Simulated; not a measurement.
# CaF2 (Fluorite) (Fm-3m): notebook, part 2 of 2

### Step 4. Relaxation of cell and atoms, BLYP

input.yaml reads:

```yaml
crystal:
  lattice:
    - [0.0, 2.731, 2.731]
    - [2.731, 0.0, 2.731]
    - [2.731, 2.731, 0.0]
  atoms:
    - { symbol: Ca, position: [0.0, 0.0, 0.0] }
    - { symbol: F, position: [0.75, 0.75, 0.75] }
    - { symbol: F, position: [0.25, 0.25, 0.25] }
hamiltonian:
  xc: blyp
  pseudopotentials: { kind: paw }
kpoints:
  mp_grid: { grid: [8, 8, 8] }
scf:
  occupations: { method: fermi_dirac, width: 0.05 }
output:
  forces: true
  stress: true
  write_density: true
  write_potential: true
  elf: true
  volumetric_format: npy
relax:
  f_tol: 0.01
  max_steps: 40
  cell: { stress_tol: 0.05 }
```

Potentials or basis: built-in PAW.

Command:

```
> dft run input.yaml --threads 2 --pin off --max-ram 5632MiB --backend cpu --events-out ev --progress --plain --runs-dir out
```

Log:

```text
Warning: RAYON_NUM_THREADS=2 ignored (pool sized by the plan → 2); use --threads N
Engine: dft, aarch64-unknown-linux-gnu
Pseudopotentials: kind: paw
Pseudopotential: Ca, paw, valence charge 10, recommended cutoff 420 eV (normal), Ca.paw
Pseudopotential: F, paw, valence charge 7, recommended cutoff 420 eV (normal), F.paw
Functional definition: BLYP
  parameter beta = 0.0042
  parameter a = 0.04918
  parameter b = 0.132
  parameter c = 0.2533
  parameter d = 0.349
  exchange = b88_x(beta = beta)
  correlation = lyp_c(a = a, b = b, c = c, d = d)
Crystal: 3 atoms, lattice volume = 40.738 Å³
Basis set: ecut = 420 eV, 821 PW (Γ), exchange–correlation on 54×54×54 points (8 copies of the dense FFT grid, shifted against one another)
Bands: 16, of which v1, the nominal top of the filled ones, is band 12 counted from 1 (11 counted from 0)
Symmetry: 48 space group operations
Space group: Fm-3m (ITA 225), of the structure as read, at distance tolerance 3.4e-5 Å
k-points: 29 of 512
Non-local potential: Ca, projectors of the file, l = 0: 3, l = 1: 2, l = 2: 2
Non-local potential: F, projectors of the file, l = 0: 2, l = 1: 2, l = 2: 1
PAW form: soft (Blöchl's): semilocal exchange-correlation on the pseudo side does not see the compensation charge
PAW frozen core: Ca, regenerated for the run's functional, and the local potential with it (the file was generated under x = pbe(κ = 0.804, μ = 0.2195149727645171), c = pbe(β = 0.06672455060314922))
PAW frozen core: F, regenerated for the run's functional, and the local potential with it (the file was generated under x = pbe(κ = 0.804, μ = 0.2195149727645171), c = pbe(β = 0.06672455060314922))
PAW one-centre angular grid: Ca, 110 points (default); XC on 64 Gauss nodes
PAW one-centre angular grid: F, 110 points (default); XC on 64 Gauss nodes
Initial density: superposition of atomic densities (neutral atoms: chi_scale 0, normalization atom), corrected by the library's trained network
Initial wavefunctions: pseudopotential atomic-orbital guess
Functional: x = b88, c = lyp
SCF iter   1: F=—  HF=-3450.901847 eV  |F-HF|=—  |Δ(HF+E_count)|=         —  Δρ=1.19e-2  dr2=2.60e-2  ethr=1.77e-3  ⟨swp⟩=6.9  Hψ=2846  notcnv=0
preconditioner: auto → none  [insulator: Δε(μ)=7.516 eV  Ē_g=18.483 eV  σ=0.050 eV  W_gap=1.00  n_scr=14 (ndim 8)  ℏωp=27.3 eV  f_vac=0.118  D(μ)=0.00/eV (n_scr^D=0)  ε∞_Penn≈3.2]
SCF iter   2: F=—  HF=-3450.897616 eV  |F-HF|=—  |Δ(HF+E_count)|=   4.23e-3  Δρ=5.80e-3  dr2=9.88e-3  ethr=1.08e-4  ⟨swp⟩=2.0  Hψ=1130  notcnv=0
SCF iter   3: F=—  HF=-3450.894794 eV  |F-HF|=—  |Δ(HF+E_count)|=   2.82e-3  Δρ=1.34e-3  dr2=1.81e-4  ethr=4.12e-5  ⟨swp⟩=2.0  Hψ=754  notcnv=0
SCF iter   4: F=—  HF=-3450.894764 eV  |F-HF|=—  |Δ(HF+E_count)|=   2.98e-5  Δρ=2.30e-4  dr2=1.29e-5  ethr=7.53e-7  ⟨swp⟩=2.3  Hψ=799  notcnv=0
SCF iter   5: F=—  HF=-3450.895073 eV  |F-HF|=—  |Δ(HF+E_count)|=   3.09e-4  Δρ=6.14e-5  dr2=8.67e-7  ethr=5.36e-8  ⟨swp⟩=2.0  Hψ=812  notcnv=0
SCF iter   6: F=-3450.895073 eV  HF=-3450.895073 eV  |F-HF|=1.15e-8  |Δ(HF+E_count)|=   1.21e-7  Δρ=9.97e-6  dr2=1.95e-8  ethr=4.17e-10  ⟨swp⟩=7.9  Hψ=2796  notcnv=0
SCF 1 converged in 6 iterations: F = -3450.895073 eV  dr2 = 1.95e-8
relax step   1: F+E_penalty+E_count = -3450.89507308 eV  Δ(F+E_penalty+E_count) = +0.000e0 eV  max|allowed force component| = 4.240e-18 eV/Å  Δτ_max = 0.0000 Å  P = +4.038 GPa  Ω = 40.738 Å³  (6 SCF iters, dr2 threshold 1.00e-7 eV, accepted)
Crystal: 3 atoms, lattice volume = 42.385 Å³
Basis set: ecut = 420 eV, 869 PW (Γ), exchange–correlation on 54×54×54 points (8 copies of the dense FFT grid, shifted against one another)
Initial density: handed on by an earlier stage of this run
Initial wavefunctions: those handed on with the density
iter 1 solved again at ethr=2.28e-5 eV; its pass at ethr=3.10e-3 eV (dr2=5.48e-3 eV) is discarded
[... 58 lines left out ...]
SCF 7 converged in 4 iterations: F = -3450.919037 eV  dr2 = 7.12e-9
relax step   7: F+E_penalty+E_count = -3450.91903741 eV  Δ(F+E_penalty+E_count) = +1.325e-4 eV  max|allowed force component| = 5.975e-18 eV/Å  Δτ_max = 0.0000 Å  P = +0.003 GPa  Ω = 42.732 Å³  energy of the carried Pulay correction = -1.393e-4 eV  (4 SCF iters, dr2 threshold 1.01e-8 eV, accepted)
iter 1 solved again at ethr=7.25e-7 eV; its pass at ethr=3.10e-3 eV (dr2=1.74e-4 eV) is discarded
SCF iter   1: F=—  HF=-3450.918637 eV  |F-HF|=—  |Δ(HF+E_count)|=         —  Δρ=3.95e-5  dr2=4.92e-8  ethr=7.25e-7  ⟨swp⟩=2.3  Hψ=3870  notcnv=0
eigensolver tolerance schedule: the retry pair's looser diagonalisation over-reported the residual by 3535.73 of it (diagonalisation noise at 4.78 of the residual, at the tolerance the schedule requests for it); recorded, not acted on — ethr = c·dr2/N_el stays at c = 1.0e-1
preconditioner: auto → none  [insulator: Δε(μ)=7.114 eV  Ē_g=18.158 eV  σ=0.050 eV  W_gap=1.00  n_scr=14 (ndim 8)  ℏωp=26.6 eV  f_vac=0.131  D(μ)=0.00/eV (n_scr^D=0)  ε∞_Penn≈3.2]
SCF iter   2: F=—  HF=-3450.919083 eV  |F-HF|=—  |Δ(HF+E_count)|=   4.46e-4  Δρ=2.26e-5  dr2=3.76e-8  ethr=2.05e-10  ⟨swp⟩=3.8  Hψ=1151  notcnv=0
SCF iter   3: F=—  HF=-3450.919085 eV  |F-HF|=—  |Δ(HF+E_count)|=   1.75e-6  Δρ=1.68e-5  dr2=1.07e-8  ethr=1.57e-10  ⟨swp⟩=2.4  Hψ=827  notcnv=0
SCF iter   4: F=—  HF=-3450.919088 eV  |F-HF|=—  |Δ(HF+E_count)|=   3.57e-6  Δρ=5.92e-6  dr2=4.58e-9  ethr=4.44e-11  ⟨swp⟩=2.0  Hψ=809  notcnv=0
SCF iter   5: F=—  HF=-3450.919089 eV  |F-HF|=—  |Δ(HF+E_count)|=   2.77e-7  Δρ=1.02e-6  dr2=2.02e-10  ethr=1.91e-11  ⟨swp⟩=2.9  Hψ=802  notcnv=0
SCF iter   6: F=-3450.919089 eV  HF=-3450.919089 eV  |F-HF|=7.73e-11  |Δ(HF+E_count)|=   2.53e-9  Δρ=3.60e-7  dr2=2.21e-11  ethr=1.00e-12  ⟨swp⟩=4.0  Hψ=2139  notcnv=0
SCF 8 converged in 6 iterations: F = -3450.919089 eV  dr2 = 2.21e-11
relax step   8: F+E_penalty+E_count = -3450.91908868 eV  Δ(F+E_penalty+E_count) = -5.127e-5 eV  max|allowed force component| = 5.782e-18 eV/Å  Δτ_max = 0.0000 Å  P = +0.004 GPa  Ω = 42.732 Å³  stress off target by 4.10e-3 GPa  SCF on the basis re-selected at this cell (its energy is not comparable with the rows above)  (6 SCF iters)
basis re-selected at this cell: Δ(F+E_penalty+E_count) = -5.127e-5 eV, ΔP = +0.001 GPa vs the last step (what re-selecting the basis moved, of the pressure what is left beyond the Pulay correction that the steps carried, after the strain that the cell walked since its last selection, with what the two solves' SCF thresholds leave and, on support functions, any second-order correction that the steps lacked; it is no measure of the basis error at this ecutwfc). This SCF's stress stands 4.10e-3 GPa from its target on what of the cell is left free (relax.cell.stress_tol is 5.00e-2 GPa) and its largest allowed force component is 5.78e-18 eV/Å (relax.f_tol is 1.00e-2 eV/Å): within both
SCF converged after 6 iterations
Free energy (F): -3450.919089 eV
Harris-Foulkes:  -3450.919089 eV  (|F-HF|=7.73e-11)
Internal energy: -3450.919089 eV  (E = F + TS)
E sigma→0 (E₀):  -3450.919089 eV
Fermi energy:    6.667518 eV
--- Per-component energies (eV) ---
  E_band       = -193.180851
  E_kinetic    = 691.677650
  E_local      = -1830.355824  (includes V_loc(G=0)·N_el)
  E_nonlocal   = 212.192897
  E_hartree    = 652.682698
  E_xc         = -296.016058
  E_vxc        = -373.859337  (∫ρ·V_xc dr)
  E_paw        = -1273.558438  (= ΣΔE_a)
  E_vpaw       = -198.205772  (= ΣTr[D̂ρ^β])
  E_aug_tail   = 0.004105  (compensation charges beyond the density's cutoff)
  E_ewald      = -1607.569657
  E_core_change = 0.023537  (= ΣΔE_core)
  E_smearing   = -0.000000  (= −TS)
  E_closure    = -0.000000  (closes the sum)
  Σ components = -3450.919089   (vs F -3450.919089, Δ=0.00e0)
--- Forces (eV/Å), atoms counted from 1 ---
  atom   1  Ca     0.00000000     0.00000000    -0.00000000
  atom   2  F     -0.00000000    -0.00000000     0.00000000
  atom   3  F      0.00000000     0.00000000    -0.00000000
  max |Σ_I F_I| component: 3.47e-18 eV/Å
--- Stress (GPa, compression-positive) ---
        0.004105      -0.000000      -0.000000
       -0.000000       0.004105      -0.000000
       -0.000000      -0.000000       0.004105
  P = ⅓ Tr σ = 0.0041 GPa (0.041 kbar)
--- Band table (eV; the first three rows and the last of 29) ---
  k-point 0: bands = ["-33.1384", "-16.6681", "-15.9670", "-14.1232", "-14.1232", "-14.1232", "1.0891", "1.0891", "1.0891", "2.7899", "2.7899", "2.7899", "10.1512", "12.0182", "12.0182", "13.8837"]
  k-point 1: bands = ["-33.1347", "-16.7066", "-16.0021", "-14.1281", "-14.1281", "-14.0572", "1.1533", "1.1533", "1.2022", "2.6223", "2.7241", "2.7241", "10.5384", "12.0453", "12.0453", "13.7471"]
  k-point 2: bands = ["-33.1258", "-16.7718", "-16.1169", "-14.1400", "-14.1400", "-13.8932", "1.3232", "1.3232", "1.4687", "2.2687", "2.5544", "2.5544", "11.4278", "12.1109", "12.1109", "13.5328"]
  k-point 28: bands = ["-33.1047", "-16.6608", "-16.6608", "-14.2085", "-13.8039", "-13.8039", "0.9201", "1.0333", "2.0531", "2.0531", "2.7815", "2.9526", "11.3599", "12.5363", "12.6941", "12.6941"]
--- Relaxed structure (5 steps of the walk, 5 accepted, 3 SCFs on fresh bases) ---
  F+E_penalty+E_count = -3450.91908868 eV   max|allowed force component| = 5.782e-18 eV/Å   (the final SCF, on the basis selected at the relaxed cell)
  cell:  # Å, volume = 42.7322 Å³
    - [-3.0154252469825732e-34, 2.7748651901102703, 2.7748651901102703]
    - [2.7748651901102703, -1.1783047816545393e-34, 2.7748651901102703]
    - [2.7748651901102703, 2.7748651901102703, 4.10217256242102e-34]
  atoms:
    - { symbol: Ca, position: [4.4595995453629793e-35, -6.216504239280859e-35, -3.43116752941105e-35] }
    - { symbol: F, position: [0.7500000000000001, 0.7500000000000001, 0.7500000000000001] }
    - { symbol: F, position: [0.25, 0.25, 0.25] }
```

It took 4.6 s on 2 threads of Arm Neoverse V2, shared host; peak memory 0.3 GiB.

Results:

```
Free energy                            : -3450.9191 eV
Relaxed volume                         : 14.24 Å³/atom
Relaxed cell                           : a = 3.924 Å, b = 3.924 Å, c = 3.924 Å, α = 60.00°, β = 60.00°, γ = 60.00°
Space group after relaxing (to 0.05 Å) : Fm-3m (No. 225)
Energy gained by relaxing              : 8.0 meV/atom
Ionic steps                            : 8
Pressure after relaxing                : 0.0 GPa
Band gap on the k mesh                 : 7.12 eV, indirect (least direct gap 7.36 eV)
```

The path:
```tsv
step	energy change (eV)	largest force (eV/Å)	volume (Å³)
1	0.0000	0.0000	40.74
2	-0.0142	0.0000	42.39
3	-0.0139	0.0000	42.49
4	-0.0238	0.0000	42.49
5	-0.0233	0.0000	42.70
6	-0.0241	0.0000	42.70
7	-0.0240	0.0000	42.73
8	-0.0240	0.0000	42.73
```

Final structure:
```
Ca F
1.0
     0.00000    2.77487    2.77487
     2.77487    0.00000    2.77487
     2.77487    2.77487    0.00000
Ca F
1 2
Direct
  0.00000 0.00000 0.00000
  0.75000 0.75000 0.75000
  0.25000 0.25000 0.25000
```

Levels at points of the mesh, in eV from the valence-band top:
```tsv
k point	band 10	band 11	band 12	band 13	band 14	band 15
(0.00, 0.00, 0.00)	-0.25	-0.25	-0.25	7.12	8.98	8.98
(0.00, 0.00, -0.50)	-1.17	-0.80	-0.80	9.17	9.17	9.46
(0.00, -0.50, -0.50)	-0.33	-0.33	0.00	8.02	9.26	9.81
```

Caveat: the plane-wave basis is chosen anew once the cell has moved, so the energies of steps on either side of that aren't comparable; the pressure holds a Pulay correction of +0.7 GPa for the finite cutoff; the PAW data sets come from PBE, with cores solved anew for the run's functional, which leaves a small shift of forces and pressure.

### Step 5. Overview

```csv
level,gap on the mesh (eV),pressure (GPa),relaxed volume (Å³/atom)
RPBE,7.17,0.0,14.71
revPBE,7.19,0.0,14.53
BLYP,7.12,0.0,14.24
```

Alike in all rows: task relaxation of cell and atoms; potentials or basis built-in PAW; no spin polarisation; cell relaxed; k mesh 8 × 8 × 8; cutoff (eV) 420; smearing fermi-dirac 0.05 eV.

Caveats: the plane-wave basis is chosen anew once the cell has moved, so the energies of steps on either side of that aren't comparable; the PAW data sets come from PBE, with cores solved anew for the run's functional, which leaves a small shift of forces and pressure.

Total energies depend on the potentials used, so only differences within one code and one set of settings carry meaning.
